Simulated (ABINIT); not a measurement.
Here is an ABINIT 10.8.3 (patched build) calculation.

The input run.abi:

```
pp_dirpath "./"
pseudos "Pt.GGA_PBE-JTH.xml, Hf.GGA_PBE-JTH.xml"

structure "poscar:POSCAR"
natom 2

ecut 517.016339 eV
pawecutdg 38.0

kptopt 1
ngkpt 8 8 8
nshiftk 1
shiftk 0.0 0.0 0.0

ixc 11

nband 15
occopt 3
tsmear 0.00183747

nstep 100
tolvrs 1.0e-9

iomode 3
prtwf 0
prtden 0
prteig 0
prtebands 0
```

Contents of POSCAR:

```
HfPt
1.0
    3.2300000000      0.0000000000      0.0000000000
    0.0000000000      3.2300000000      0.0000000000
    0.0000000000      0.0000000000      3.2300000000
Pt Hf
1 1
Direct
    0.5000000000      0.5000000000      0.5000000000  Pt
    0.0000000000      0.0000000000      0.0000000000  Hf
```

Potentials or basis: JTH PAW PBE v2.0.

Command:

```sh
$ abinit run.abi > log 2>&1
```

Q: Estimate the band gap on the k mesh.

A: None (metal or under the smearing width).

Q: Predict the pressure.

A: 20.4 GPa.

Caveat: so large a pressure means that the cell lies far from this level's equilibrium, or that cutoff or potentials fall short. Spin-orbit coupling is left out, which matters for the levels of Hf, Pt.

Timing: the PBE single point behind this (2 atoms in its input) took 25 s (wall time) on one thread of Arm Neoverse V2. The host was shared, so the time is rough.
